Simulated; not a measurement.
Wanted: the native input for a run.

```yaml
Task: relaxation of cell and atoms
Functional: PBEsol
Potentials_or_basis: built-in PAW
Cutoff: "420 eV (not typed: the program's choice for these potentials)"
k_mesh: 7 × 7 × 5
Occupations: fermi-dirac, width 0.05 eV
Spin: no spin polarisation
Target_pressure_GPa: 0
```

Crystal: Zn2SeS.

```
Se Zn S
1.0
     3.90929    0.00000    0.00000
     0.00000    3.90929    0.00000
     0.00000    0.00000    5.52212
Se Zn S
1 2 1
Direct
  0.00000 0.00000 0.50000
  0.00000 0.50000 0.23694
  0.50000 0.00000 0.76306
  0.50000 0.50000 0.00000
```

The cell comes from a database or a generator and needn't be the stable form of this composition.

These files were run (other wordings do the same):

input.yaml

```yaml
crystal:
  lattice:
    - [3.90928706, 0.0, 0.0]
    - [0.0, 3.90928706, 0.0]
    - [0.0, 0.0, 5.52211514]
  atoms:
    - { symbol: Se, position: [0.0, 0.0, 0.5] }
    - { symbol: Zn, position: [0.0, 0.5, 0.23693637] }
    - { symbol: Zn, position: [0.5, 0.0, 0.76306363] }
    - { symbol: S, position: [0.5, 0.5, 0.0] }
hamiltonian:
  xc: pbesol
  pseudopotentials: { kind: paw }
kpoints:
  mp_grid: { grid: [7, 7, 5] }
scf:
  occupations: { method: fermi_dirac, width: 0.05 }
output:
  forces: true
  stress: true
  eigenvalues: true
  write_density: true
  write_potential: true
  elf: true
  volumetric_format: npy
relax:
  f_tol: 0.01
  max_steps: 40
  cell: { stress_tol: 0.05 }
```

Potentials or basis: built-in PAW.

Run with:

```sh
$ dft run input.yaml --threads 2 --pin off --max-ram 5632MiB --backend cpu --events-out ev --progress --plain --runs-dir out
```

It gave:

```json
{
 "Relaxed volume": "20.73 Å³/atom",
 "Relaxed cell": "a = 3.885 Å, b = 3.885 Å, c = 5.493 Å, α = 90.00°, β = 90.00°, γ = 90.00°",
 "Space group after relaxing (to 0.05 Å)": "P-4m2 (No. 115)",
 "Energy gained by relaxing": "1.4 meV/atom",
 "Ionic steps": "4",
 "Pressure after relaxing": "0.0 GPa",
 "Band gap on the k mesh": "1.55 eV, direct"
}
```

Caveat: odd divisions of the mesh miss points on the zone boundary, where band edges often lie, so the gap on the mesh can be too wide; the plane-wave basis is chosen anew once the cell has moved, so the energies of steps on either side of that aren't comparable; the PAW data sets come from PBE, with cores solved anew for the run's functional, which leaves a small shift of forces and pressure.

Run time: 20 s on 2 threads of Arm Neoverse V1, on a shared host, peak memory 0.38 GiB.
